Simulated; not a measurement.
# Te2W (Pmn2_1): relaxation of cell and atoms with revPBE+D4

Aim: the relaxation of cell and atoms of Te2W with revPBE+D4.

Program: an electronic-structure code. These are calculated values, not measurements. Logs are shortened: lines on timing, memory, paths and dates and some standing lists are left out, and cuts for length are marked.

## Step 1: Starting point

Symmetry: Pmn2_1, No. 31, orthorhombic system. Conventional cell: a = 3.496 Å, b = 6.282 Å, c = 14.070 Å, α = 90.00°, β = 90.00°, γ = 90.00°. W (site symmetry m) has 6 Te at 2.71 to 2.82 Å and 2 W at 2.86 Å as nearest neighbours. W (site symmetry m) has 6 Te at 2.71 to 2.82 Å and 2 W at 2.86 Å as nearest neighbours. Around Te (site symmetry m) lie 3 W at 2.71 to 2.72 Å. Te (site symmetry m) has 3 W at 2.81 Å as nearest neighbours. Te (site symmetry m) is surrounded by 3 W at 2.71 Å. Around Te (site symmetry m) lie 3 W at 2.82 Å.

## Step 2: Relaxation of cell and atoms, revPBE+D4

Input file input.yaml:

```yaml
crystal:
  lattice:
    - [3.496, 0.0, 0.0]
    - [0.0, 6.282, 0.0]
    - [0.0, 0.0, 14.07]
  atoms:
    - { symbol: W, position: [0.0, 0.9005, 0.5] }
    - { symbol: W, position: [0.5, 0.0995, 0.0] }
    - { symbol: W, position: [0.5, 0.5414, 0.5149] }
    - { symbol: W, position: [0.0, 0.4586, 0.0149] }
    - { symbol: Te, position: [0.5, 0.8002, 0.36] }
    - { symbol: Te, position: [0.0, 0.1998, 0.86] }
    - { symbol: Te, position: [0.0, 0.8517, 0.1107] }
    - { symbol: Te, position: [0.5, 0.1483, 0.6107] }
    - { symbol: Te, position: [0.5, 0.3559, 0.1551] }
    - { symbol: Te, position: [0.0, 0.6441, 0.6551] }
    - { symbol: Te, position: [0.0, 0.2941, 0.4035] }
    - { symbol: Te, position: [0.5, 0.7059, 0.9035] }
hamiltonian:
  xc: revpbe
  pseudopotentials: { kind: paw }
  dispersion: d4
kpoints:
  mp_grid: { grid: [8, 5, 2] }
scf:
  occupations: { method: fermi_dirac, width: 0.05 }
output:
  forces: true
  stress: true
relax:
  f_tol: 0.01
  max_steps: 40
  cell: { stress_tol: 0.05 }
```

Potentials or basis: built-in PAW.

Launch:

```console
> dft run input.yaml --threads 4 --pin off --max-ram 11264MiB --backend cpu --events-out ev --progress --plain --runs-dir out
```

The log of the run:

```text
Warning: RAYON_NUM_THREADS=4 ignored (pool sized by the plan → 4); use --threads N
Engine: dft, x86_64-unknown-linux-gnu
Pseudopotentials: kind: paw
Pseudopotential: W, paw, valence charge 14, recommended cutoff 420 eV (normal), W.paw
Pseudopotential: Te, paw, valence charge 16, recommended cutoff 420 eV (normal), Te.paw
Functional definition: revPBE
  parameter kappa = 1.245
  parameter beta = 0.06672455060314922
  exchange = pbe_x(kappa = kappa, mu = beta*pi^2/3)
  correlation = pbe_c(beta = beta)
Crystal: 12 atoms, lattice volume = 309.004 Å³
Basis set: ecut = 420 eV, 6041 PW (Γ), exchange–correlation on 48×90×192 points (8 copies of the dense FFT grid, shifted against one another)
Bands: 111, of which v1, the nominal top of the filled ones, is band 92 counted from 1 (91 counted from 0)
Symmetry: 4 space group operations
Space group: Pmn21 (ITA 31), of the structure as read, at distance tolerance 6.8e-5 Å
k-points: 30 of 80
Non-local potential: W, projectors of the file, l = 0: 3, l = 1: 2, l = 2: 2, l = 3: 1
Non-local potential: Te, projectors of the file, l = 0: 2, l = 1: 2, l = 2: 2, l = 3: 2
PAW form: soft (Blöchl's): semilocal exchange-correlation on the pseudo side does not see the compensation charge
PAW frozen core: W, regenerated for the run's functional, and the local potential with it (the file was generated under x = pbe(κ = 0.804, μ = 0.2195149727645171), c = pbe(β = 0.06672455060314922))
PAW frozen core: Te, regenerated for the run's functional, and the local potential with it (the file was generated under x = pbe(κ = 0.804, μ = 0.2195149727645171), c = pbe(β = 0.06672455060314922))
PAW one-centre angular grid: W, 590 points (default); XC on 64 Gauss nodes
PAW one-centre angular grid: Te, 590 points (default); XC on 64 Gauss nodes
Initial density: superposition of atomic densities (neutral atoms: chi_scale 0, normalization atom), corrected by the library's trained network
Initial wavefunctions: pseudopotential atomic-orbital guess
Functional: x = revpbe(κ = 1.245, μ = 0.2195149727645171), c = pbe(β = 0.06672455060314922)
SCF iter   1: F=—  HF=-97476.782433 eV  |F-HF|=—  |Δ(HF+E_count)|=         —  Δρ=4.00e-3  dr2=2.65e-2  ethr=1.77e-3  ⟨swp⟩=6.1  Hψ=14085  notcnv=0  defer=16
preconditioner: auto → LDOS  [metal: Δε(μ)=0.034 eV  Ē_g=7.553 eV  σ=0.050 eV  W_gap=0.17  n_scr=88 (ndim 8)  ℏωp=17.9 eV  f_vac=0.033  D(μ)=2.12/eV (n_scr^D=10)  β→1.0]
SCF iter   2: F=—  HF=-97476.810196 eV  |F-HF|=—  |Δ(HF+E_count)|=   2.78e-2  Δρ=1.90e-3  dr2=5.66e-2  ethr=1.44e-5  ⟨swp⟩=2.1  Hψ=6647  notcnv=0  defer=278
SCF iter   3: F=—  HF=-97476.806380 eV  |F-HF|=—  |Δ(HF+E_count)|=   3.82e-3  Δρ=1.40e-3  dr2=2.99e-2  ethr=1.44e-5  ⟨swp⟩=2.0  Hψ=5504  notcnv=0  defer=278
SCF iter   4: F=—  HF=-97476.803255 eV  |F-HF|=—  |Δ(HF+E_count)|=   3.13e-3  Δρ=5.26e-4  dr2=4.19e-3  ethr=1.44e-5  ⟨swp⟩=2.0  Hψ=3595  notcnv=0  defer=278
SCF iter   5: F=—  HF=-97476.802676 eV  |F-HF|=—  |Δ(HF+E_count)|=   5.79e-4  Δρ=1.31e-4  dr2=2.69e-4  ethr=2.28e-6  ⟨swp⟩=2.0  Hψ=3753  notcnv=0  defer=278
SCF iter   6: F=—  HF=-97476.802640 eV  |F-HF|=—  |Δ(HF+E_count)|=   3.56e-5  Δρ=2.46e-5  dr2=6.96e-6  ethr=1.46e-7  ⟨swp⟩=2.0  Hψ=3886  notcnv=0  defer=278
SCF iter   7: F=—  HF=-97476.802578 eV  |F-HF|=—  |Δ(HF+E_count)|=   6.24e-5  Δρ=9.34e-6  dr2=7.02e-7  ethr=3.78e-9  ⟨swp⟩=2.0  Hψ=4233  notcnv=0  defer=277
SCF iter   8: F=-97476.802578 eV  HF=-97476.802578 eV  |F-HF|=1.92e-8  |Δ(HF+E_count)|=   6.12e-8  Δρ=2.51e-6  dr2=1.44e-8  ethr=5.43e-11  ⟨swp⟩=3.4  Hψ=11405  notcnv=0
SCF 1 converged in 8 iterations: F = -97476.802578 eV  dr2 = 1.44e-8
relax step   1: F+E_penalty+E_count = -97476.80257795 eV  Δ(F+E_penalty+E_count) = +0.000e0 eV  max|allowed force component| = 2.872e-1 eV/Å  Δτ_max = 0.0000 Å  P = -1.247 GPa  Ω = 309.004 Å³  (8 SCF iters, dr2 threshold 1.00e-7 eV, accepted)
Crystal: 12 atoms, lattice volume = 278.868 Å³
Basis set: ecut = 420 eV, 5451 PW (Γ), exchange–correlation on 48×90×192 points (8 copies of the dense FFT grid, shifted against one another)
Initial density: handed on by an earlier stage of this run
Initial wavefunctions: those handed on with the density
iter 1 solved again at ethr=8.15e-5 eV; its pass at ethr=3.10e-3 eV (dr2=1.50e-1 eV) is discarded
SCF iter   1: F=—  HF=-97476.717371 eV  |F-HF|=—  |Δ(HF+E_count)|=         —  Δρ=7.93e-3  dr2=1.50e-1  ethr=8.15e-5  ⟨swp⟩=2.2  Hψ=17235  notcnv=0
preconditioner: auto → Kerker (q_TF=auto, 2.546 Å⁻¹)  [metal: Δε(μ)=0.025 eV  Ē_g=7.751 eV  σ=0.050 eV  W_gap=0.12  n_scr=84 (ndim 8)  ℏωp=18.9 eV  f_vac=0.001  D(μ)=3.05/eV (n_scr^D=16)]
SCF iter   2: F=—  HF=-97476.705035 eV  |F-HF|=—  |Δ(HF+E_count)|=   1.23e-2  Δρ=4.75e-3  dr2=5.83e-2  ethr=8.15e-5  ⟨swp⟩=1.6  Hψ=3380  notcnv=0
SCF iter   3: F=—  HF=-97476.699260 eV  |F-HF|=—  |Δ(HF+E_count)|=   5.77e-3  Δρ=5.66e-4  dr2=1.19e-3  ethr=3.17e-5  ⟨swp⟩=2.0  Hψ=4538  notcnv=0
SCF iter   4: F=—  HF=-97476.699477 eV  |F-HF|=—  |Δ(HF+E_count)|=   2.17e-4  Δρ=2.01e-4  dr2=2.10e-4  ethr=6.45e-7  ⟨swp⟩=2.0  Hψ=4253  notcnv=0
SCF iter   5: F=—  HF=-97476.699539 eV  |F-HF|=—  |Δ(HF+E_count)|=   6.14e-5  Δρ=6.43e-5  dr2=3.22e-5  ethr=1.14e-7  ⟨swp⟩=2.0  Hψ=4410  notcnv=0
SCF iter   6: F=—  HF=-97476.699550 eV  |F-HF|=—  |Δ(HF+E_count)|=   1.19e-5  Δρ=1.93e-5  dr2=4.19e-6  ethr=1.75e-8  ⟨swp⟩=2.0  Hψ=4419  notcnv=0
SCF iter   7: F=-97476.699551 eV  HF=-97476.699551 eV  |F-HF|=1.82e-7  |Δ(HF+E_count)|=   5.17e-7  Δρ=7.05e-6  dr2=3.83e-7  ethr=6.52e-10  ⟨swp⟩=4.8  Hψ=10164  notcnv=0
SCF 2 converged in 7 iterations: F = -97476.699551 eV  dr2 = 3.83e-7
relax step   2: F+E_penalty+E_count = -97476.69955076 eV  Δ(F+E_penalty+E_count) = +1.030e-1 eV  max|allowed force component| = 4.763e-1 eV/Å  Δτ_max = 0.1879 Å  P = +2.484 GPa  Ω = 278.868 Å³  energy of the carried Pulay correction = +6.901e-3 eV  (7 SCF iters, dr2 threshold 1.20e-6 eV, rejected (line search))
Crystal: 12 atoms, lattice volume = 297.695 Å³
Basis set: ecut = 420 eV, 5835 PW (Γ), exchange–correlation on 48×90×192 points (8 copies of the dense FFT grid, shifted against one another)
iter 1 solved again at ethr=4.53e-5 eV; its pass at ethr=3.10e-3 eV (dr2=8.33e-2 eV) is discarded
SCF iter   1: F=—  HF=-97476.937996 eV  |F-HF|=—  |Δ(HF+E_count)|=         —  Δρ=5.08e-3  dr2=8.31e-2  ethr=4.53e-5  ⟨swp⟩=2.6  Hψ=16993  notcnv=0
[... 59 lines left out ...]
SCF iter   4: F=—  HF=-97476.966378 eV  |F-HF|=—  |Δ(HF+E_count)|=   1.75e-4  Δρ=3.87e-5  dr2=5.70e-6  ethr=1.76e-8  ⟨swp⟩=2.3  Hψ=4796  notcnv=0
SCF iter   5: F=—  HF=-97476.966470 eV  |F-HF|=—  |Δ(HF+E_count)|=   9.19e-5  Δρ=1.23e-5  dr2=9.68e-7  ethr=3.10e-9  ⟨swp⟩=2.0  Hψ=4252  notcnv=0
SCF iter   6: F=—  HF=-97476.966470 eV  |F-HF|=—  |Δ(HF+E_count)|=   5.58e-7  Δρ=4.37e-6  dr2=1.57e-7  ethr=5.26e-10  ⟨swp⟩=2.0  Hψ=4412  notcnv=0
SCF iter   7: F=—  HF=-97476.966470 eV  |F-HF|=—  |Δ(HF+E_count)|=   7.44e-8  Δρ=1.62e-6  dr2=2.66e-8  ethr=1.39e-11  ⟨swp⟩=5.0  Hψ=10856  notcnv=0
SCF iter   8: F=-97476.966470 eV  HF=-97476.966470 eV  |F-HF|=9.02e-10  |Δ(HF+E_count)|=   6.08e-9  Δρ=5.38e-7  dr2=2.29e-9  ethr=1.39e-11  ⟨swp⟩=4.1  Hψ=9552  notcnv=0
SCF 7 converged in 8 iterations: F = -97476.966470 eV  dr2 = 2.29e-9
relax step   7: F+E_penalty+E_count = -97476.96647022 eV  Δ(F+E_penalty+E_count) = -1.049e-3 eV  max|allowed force component| = 7.245e-3 eV/Å  Δτ_max = 0.0255 Å  P = -0.002 GPa  Ω = 290.762 Å³  energy of the carried Pulay correction = +4.094e-3 eV  (8 SCF iters, dr2 threshold 2.56e-8 eV, accepted)
Basis set: ecut = 420 eV, 5659 PW (Γ), exchange–correlation on 48×90×180 points (8 copies of the dense FFT grid, shifted against one another)
Initial wavefunctions: pseudopotential atomic-orbital guess (no wavefunctions were taken with the density)
iter 1 solved again at ethr=1.59e-7 eV; its pass at ethr=3.10e-3 eV (dr2=2.93e-4 eV) is discarded
SCF iter   1: F=—  HF=-97476.962817 eV  |F-HF|=—  |Δ(HF+E_count)|=         —  Δρ=1.00e-4  dr2=3.95e-6  ethr=1.59e-7  ⟨swp⟩=3.3  Hψ=22180  notcnv=0
preconditioner: auto → LDOS  [metal: Δε(μ)=0.020 eV  Ē_g=7.657 eV  σ=0.050 eV  W_gap=0.10  n_scr=84 (ndim 8)  ℏωp=18.5 eV  f_vac=0.010  D(μ)=2.88/eV (n_scr^D=10)  β→1.0]
SCF iter   2: F=—  HF=-97476.962655 eV  |F-HF|=—  |Δ(HF+E_count)|=   1.62e-4  Δρ=1.67e-5  dr2=7.60e-7  ethr=2.15e-9  ⟨swp⟩=2.0  Hψ=6094  notcnv=0
SCF iter   3: F=—  HF=-97476.962655 eV  |F-HF|=—  |Δ(HF+E_count)|=   3.44e-7  Δρ=6.58e-6  dr2=4.34e-7  ethr=4.13e-10  ⟨swp⟩=2.0  Hψ=5617  notcnv=0
SCF iter   4: F=—  HF=-97476.962655 eV  |F-HF|=—  |Δ(HF+E_count)|=   6.82e-8  Δρ=1.88e-6  dr2=1.75e-8  ethr=2.36e-10  ⟨swp⟩=2.0  Hψ=3876  notcnv=0
SCF iter   5: F=—  HF=-97476.962655 eV  |F-HF|=—  |Δ(HF+E_count)|=   6.64e-9  Δρ=4.79e-7  dr2=5.87e-10  ethr=9.50e-12  ⟨swp⟩=2.0  Hψ=5637  notcnv=0
SCF iter   6: F=—  HF=-97476.962655 eV  |F-HF|=—  |Δ(HF+E_count)|=  2.91e-11  Δρ=2.14e-7  dr2=3.84e-10  ethr=1.00e-12  ⟨swp⟩=5.0  Hψ=10915  notcnv=0
SCF iter   7: F=-97476.962655 eV  HF=-97476.962655 eV  |F-HF|=2.91e-11  |Δ(HF+E_count)|=  5.82e-11  Δρ=3.14e-8  dr2=4.02e-12  ethr=1.00e-12  ⟨swp⟩=4.0  Hψ=11001  notcnv=0
SCF 8 converged in 7 iterations: F = -97476.962655 eV  dr2 = 4.02e-12
relax step   8: F+E_penalty+E_count = -97476.96265453 eV  Δ(F+E_penalty+E_count) = +3.816e-3 eV  max|allowed force component| = 7.291e-3 eV/Å  Δτ_max = 0.0000 Å  P = -0.004 GPa  Ω = 290.762 Å³  stress off target by 3.84e-2 GPa  SCF on the basis re-selected at this cell (its energy is not comparable with the rows above)  (7 SCF iters)
basis re-selected at this cell: Δ(F+E_penalty+E_count) = +3.816e-3 eV, ΔP = -0.002 GPa vs the last step (what re-selecting the basis moved, of the pressure what is left beyond the Pulay correction that the steps carried, after the strain that the cell walked since its last selection, with what the two solves' SCF thresholds leave and, on support functions, any second-order correction that the steps lacked; it is no measure of the basis error at this ecutwfc). The dense FFT grid was sized anew with the basis: this SCF ran on 24×45×90 points, the steps before it on 24×45×96, so part of this shift can come from that change (see relax.cell in the input reference). This SCF's stress stands 3.84e-2 GPa from its target on what of the cell is left free (relax.cell.stress_tol is 5.00e-2 GPa) and its largest allowed force component is 7.29e-3 eV/Å (relax.f_tol is 1.00e-2 eV/Å): within both
SCF converged after 7 iterations
Free energy (F): -97476.962655 eV
Harris-Foulkes:  -97476.962655 eV  (|F-HF|=2.91e-11)
Internal energy: -97476.938589 eV  (E = F + TS)
E sigma→0 (E₀):  -97476.950622 eV
Entropy (-TS):   -0.024065 eV (-2.005 meV/atom)
Fermi energy:    13.947460 eV
--- Per-component energies (eV) ---
  E_band       = -2295.178041
  E_kinetic    = 3256.826866
  E_local      = -12996.695876  (includes V_loc(G=0)·N_el)
  E_nonlocal   = -2482.206987
  E_hartree    = 7629.891190
  E_xc         = -2068.103111
  E_vxc        = -1793.581591  (∫ρ·V_xc dr)
  E_paw        = -71638.303131  (= ΣΔE_a)
  E_vpaw       = -3539.301071  (= ΣTr[D̂ρ^β])
  E_aug_tail   = -0.001640  (compensation charges beyond the density's cutoff)
  E_ewald      = -19167.072633
  E_disp       = -11.000687  (pairwise vdW)
  E_core_change = -0.272581  (= ΣΔE_core)
  E_smearing   = -0.024065  (= −TS)
  E_closure    = 0.000000  (closes the sum)
  Σ components = -97476.962655   (vs F -97476.962655, Δ=0.00e0)
--- Forces (eV/Å), atoms counted from 1 ---
  atom   1  W      0.00000000     0.00380435    -0.00483128
  atom   2  W      0.00000000    -0.00380435    -0.00483128
  atom   3  W      0.00000000    -0.00646182     0.00729062
  atom   4  W      0.00000000     0.00646182     0.00729062
  atom   5  Te     0.00000000    -0.00100005    -0.00604131
  atom   6  Te     0.00000000     0.00100005    -0.00604131
  atom   7  Te     0.00000000    -0.00085415    -0.00234267
  atom   8  Te     0.00000000     0.00085415    -0.00234267
  atom   9  Te     0.00000000     0.00346159     0.00213831
  atom  10  Te     0.00000000    -0.00346159     0.00213831
  atom  11  Te     0.00000000     0.00302013     0.00378630
  atom  12  Te     0.00000000    -0.00302013     0.00378630
  max |Σ_I F_I| component: 7.43e-8 eV/Å
--- Stress (GPa, compression-positive) ---
       -0.038350       0.000000       0.000000
        0.000000       0.036733       0.000000
        0.000000       0.000000      -0.011099
  P = ⅓ Tr σ = -0.0042 GPa (-0.042 kbar)
--- Relaxed structure (7 steps of the walk, 5 accepted, 1 SCFs on fresh bases) ---
  F+E_penalty+E_count = -97476.96265453 eV   max|allowed force component| = 7.291e-3 eV/Å   (the final SCF, on the basis selected at the relaxed cell)
  cell:  # Å, volume = 290.7620 Å³
    - [3.4867298347011038, 0.0, 0.0]
    - [0.0, 6.259331642950664, 0.0]
    - [0.0, 0.0, 13.322675556011655]
  atoms:
    - { symbol: W, position: [-3.371364423410985e-36, 0.8934109094918945, 0.499527450433637] }
    - { symbol: W, position: [0.5, 0.10658909050810564, -0.00047254956636299416] }
    - { symbol: W, position: [0.5, 0.5376626506105396, 0.5153207663386573] }
    - { symbol: W, position: [7.173115794491458e-38, 0.4623373493894605, 0.015320766338657263] }
    - { symbol: Te, position: [0.5, 0.7967306986760296, 0.350397552948383] }
    - { symbol: Te, position: [2.761649580879211e-35, 0.20326930132397042, 0.850397552948383] }
    - { symbol: Te, position: [9.325050532838895e-37, 0.8577130255377976, 0.11495680547845127] }
    - { symbol: Te, position: [0.5, 0.1422869744622025, 0.6149568054784512] }
    - { symbol: Te, position: [0.5, 0.3609769901238767, 0.16451897522274045] }
    - { symbol: Te, position: [-2.7473033492902283e-35, 0.6390230098761234, 0.6645189752227403] }
    - { symbol: Te, position: [7.173115794491458e-38, 0.28838243724860535, 0.39947844957813083] }
    - { symbol: Te, position: [0.5, 0.7116175627513947, 0.8994784495781311] }
```

Wall time 4.6 min (4 threads of Intel Xeon at 2.50GHz (Skylake/Cascade Lake), shared host); peak memory 1.5 GiB.

Results:

```yaml
Free_energy: -97476.9627 eV
Relaxed_volume: 24.23 Å³/atom
Relaxed_cell: a = 3.487 Å, b = 6.259 Å, c = 13.323 Å, α = 90.00°, β = 90.00°, γ = 90.00°
Space_group_after_relaxing_to_0.05_Å: Pmn2_1 (No. 31)
Energy_gained_by_relaxing: 13.3 meV/atom
Ionic_steps: 6
Pressure_after_relaxing: 0.0 GPa
Largest_force_after_relaxing: 0.010 eV/Å
```

Forces on the atoms (eV/Å):
```
W    0.000  0.004 -0.005
W    0.000 -0.004 -0.005
W    0.000 -0.006  0.007
W    0.000  0.006  0.007
Te   0.000 -0.001 -0.006
Te   0.000  0.001 -0.006
Te   0.000 -0.001 -0.002
Te   0.000  0.001 -0.002
Te   0.000  0.003  0.002
Te   0.000 -0.003  0.002
Te   0.000  0.003  0.004
Te   0.000 -0.003  0.004
```

Step by step:
```
step  energy change (eV)  largest force (eV/Å)  volume (Å³)
   1              0.0000                0.2897       309.00
   2             -0.1247                0.0464       297.69
   3             -0.1597                0.0933       292.71
   4             -0.1628                0.0205       291.51
   5             -0.1639                0.0097       290.76
   6             -0.1601                0.0097       290.76
```

Final structure:
```
CELL_PARAMETERS angstrom
3.48673 0.00000 0.00000
0.00000 6.25933 0.00000
0.00000 0.00000 13.32268
ATOMIC_POSITIONS crystal
W 0.00000 0.89341 0.49953
W 0.50000 0.10659 0.99953
W 0.50000 0.53766 0.51532
W 0.00000 0.46234 0.01532
Te 0.50000 0.79673 0.35040
Te 0.00000 0.20327 0.85040
Te 0.00000 0.85771 0.11496
Te 0.50000 0.14229 0.61496
Te 0.50000 0.36098 0.16452
Te 0.00000 0.63902 0.66452
Te 0.00000 0.28838 0.39948
Te 0.50000 0.71162 0.89948
```

Caveat: the plane-wave basis is chosen anew once the cell has moved, so the energies of steps on either side of that aren't comparable; the PAW data sets come from PBE, with cores solved anew for the run's functional, which leaves a small shift of forces and pressure.
